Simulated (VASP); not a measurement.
A calculation with VASP 6.6.1 of NbRu (native input, structure from a POSCAR):

File INCAR:

```
PREC = Accurate
ENCUT = 520
EDIFF = 1E-6
ISMEAR = 0
SIGMA = 0.1
LREAL = F
LASPH = T
NELM = 60
ALGO = Normal
ISIF = 2
LWAVE = F
LCHARG = F
GGA = PS
```

The input KPOINTS:

```
regular mesh
0
Gamma
  8 8 8
```

The input POSCAR:

```
NbRu
1.0
    3.1840000000      0.0000000000      0.0000000000
    0.0000000000      3.1840000000      0.0000000000
    0.0000000000      0.0000000000      3.1840000000
Ru Nb
1 1
Direct
    0.5000000000      0.5000000000      0.5000000000
    0.0000000000      0.0000000000      0.0000000000
```

Potentials or basis: VASP PAW PBE potentials, release 54 (Ru_pv, Nb_sv).

Run with:

```console
$ cat potpaw_PBE.54/Ru_pv/POTCAR potpaw_PBE.54/Nb_sv/POTCAR > POTCAR
$ mpirun -np 1 vasp_std > vasp.out
```

Write the same calculation in another form: ASE script, structure from a POSCAR.

As run:

run.py

```python
from ase.calculators.vasp import Vasp
from ase.dft.bandgap import bandgap
from ase.io import read

atoms = read('POSCAR')
calc = Vasp(
    directory='calc',
    xc='pbesol',
    pp='PBE',
    setups='recommended',
    pp_version='54',
    prec='Accurate',
    encut=520,
    ediff=1e-06,
    ismear=0,
    sigma=0.1,
    lreal=False,
    lasph=True,
    nelm=100,
    algo='Fast',
    isif=2,
    lwave=False,
    lcharg=False,
    kpts=[8, 8, 8],
    gamma=True,
    nbands=20,
)
atoms.calc = calc

print('energy (eV):', atoms.get_potential_energy())
print('free energy (eV):', atoms.get_potential_energy(force_consistent=True))
print('forces (eV/A):')
print(atoms.get_forces())
print('stress (eV/A^3, Voigt):', atoms.get_stress())
print('Fermi level (eV):', calc.get_fermi_level())
gap, top, bottom = bandgap(calc)
print('band gap (eV):', gap, 'from (spin, k, band)', top, 'to', bottom)
```

Contents of POSCAR:

```
NbRu
1.0
    3.1840000000      0.0000000000      0.0000000000
    0.0000000000      3.1840000000      0.0000000000
    0.0000000000      0.0000000000      3.1840000000
Ru Nb
1 1
Direct
    0.5000000000      0.5000000000      0.5000000000
    0.0000000000      0.0000000000      0.0000000000
```

Potentials or basis: VASP PAW PBE potentials, release 54 (Ru_pv, Nb_sv).

The run is started by

```console
$ python run.py
```

Both were run:

|  | native input, structure from a POSCAR | ASE script, structure from a POSCAR |
| --- | --- | --- |
| Pressure | -10.0 GPa | -9.9 GPa |
| Band gap on the k mesh | none (metal or under the smearing width) | none (metal or under the smearing width) |

Keys that steer only the numerical path or the files written may differ.

Caveat: the PAW data sets were made with another functional, which shifts forces and pressure a little.

Of two timed runs behind this (PBEsol single point; inputs of 2 atoms), the shorter took 12 s of wall time and the longer 26 s, on one MPI rank of Intel Xeon Platinum 8488C (Sapphire Rapids). The hosts were shared, so the times are rough.
